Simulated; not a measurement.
The system is SnAu (Yuanjiangite).

```
CELL_PARAMETERS angstrom
4.31400 0.00000 0.00000
-2.15700 3.73603 0.00000
0.00000 0.00000 5.51200
ATOMIC_POSITIONS crystal
Au 0.00000 0.00000 0.50000
Au 0.00000 0.00000 0.00000
Sn 0.66667 0.33333 0.75000
Sn 0.33333 0.66667 0.25000
```

| Item | Value |
| --- | --- |
| Program | unnamed code |
| Task | relaxation of cell and atoms |
| Functional | PBEsol |
| Dispersion | D3(BJ) |
| Potentials or basis | built-in PAW |
| Cutoff | 420 eV (not typed: the program's choice for these potentials) |
| k mesh | 7 × 7 × 5 |
| Occupations | fermi-dirac, width 0.05 eV |
| Spin | no spin polarisation |

At the start: volume 22.21 Å³/atom.

Q: Where does the relaxation end?

A: It ends after 4 steps and the volume is 21.72 Å³/atom (-2.2 %); space group P6_3/mmc (No. 194, to 0.05 Å).

Step by step:
| step | energy change (eV) | largest force (eV/Å) | volume (Å³) |
| --- | --- | --- | --- |
| 1 | 0.0000 | 0.0000 | 88.84 |
| 2 | -0.0149 | 0.0000 | 87.02 |
| 3 | -0.0150 | 0.0000 | 86.87 |
| 4 | -0.0143 | 0.0000 | 86.87 |

Final structure:
```xyz
4
Lattice="4.2659 0.0000 0.0000 -2.1330 3.6944 0.0000 0.0000 0.0000 5.5121" Properties=species:S:1:pos:R:3 pbc="T T T"
Au    0.0000    0.0000    2.7560
Au    0.0000    0.0000    0.0000
Sn    2.1330    1.2315    4.1341
Sn    0.0000    2.4629    1.3780
```

Caveat: the plane-wave basis is chosen anew once the cell has moved, so the energies of steps on either side of that aren't comparable; pairwise dispersion overbinds metals, which lowers pressure and volume; the PAW data sets come from PBE, with cores solved anew for the run's functional, which leaves a small shift of forces and pressure.

Cost: the PBEsol+D3(BJ) cell relaxation behind this (4 atoms in its input) took 11 s of wall time on 2 threads of Intel Xeon Platinum 8259CL (Skylake/Cascade Lake), with a peak memory of 0.49 GiB. Command: `dft run input.yaml --threads 2 --pin off --max-ram 5632MiB --backend cpu --events-out ev --progress --plain --runs-dir out`. The host was shared with other jobs. The program was a development build.
